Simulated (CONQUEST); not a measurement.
AlPt: equation of state with PBE

AlPt:

```xyz
2
Lattice="3.0915 0.0000 0.0000 0.0000 3.0915 0.0000 0.0000 0.0000 3.0915" Properties=species:S:1:pos:R:3 pbc="T T T"
Pt    1.5458    1.5458    1.5458
Al    0.0000    0.0000    0.0000
```

Measurements of this composition are mostly on another form, of space group No. 198.

- Program: CONQUEST 1.3
- Task: equation of state
- Functional: PBE
- Potentials or basis: PseudoDojo NC PBE, DZP, grid of 32 × 32 × 32 points
- k mesh: 9 × 9 × 9
- Occupations: fermi-dirac, width 0.05 eV
- Spin: no spin polarisation
- Solver: diagonalisation
- SCF tolerance: 1e-06

```
Equilibrium volume                      : 14.91 Å³/atom
Bulk modulus                            : 183 GPa
Pressure derivative of the bulk modulus : 5.1 (rough: it moves with the points fitted)
```

Energy against volume, from the lowest point:
| volume (Å³/atom) | energy (meV/atom) |
| --- | --- |
| 13.888 | 45.39 |
| 14.183 | 21.46 |
| 14.478 | 6.88 |
| 14.774 | 0.08 |
| 15.069 | 0.00 |
| 15.365 | 6.85 |
| 15.660 | 18.75 |

All runs of the series together: 7.8 min on 1 thread of Intel(R) Xeon(R) Platinum 8488C (Sapphire Rapids), on a shared host.

Caveat: the DZP basis gives volumes some 2 % larger than converged bases do, and moduli off by several per cent; the basis of atomic orbitals isn't converged, which shifts pressures, moduli and gaps. Spin-orbit coupling is left out, which matters for the levels of Pt.
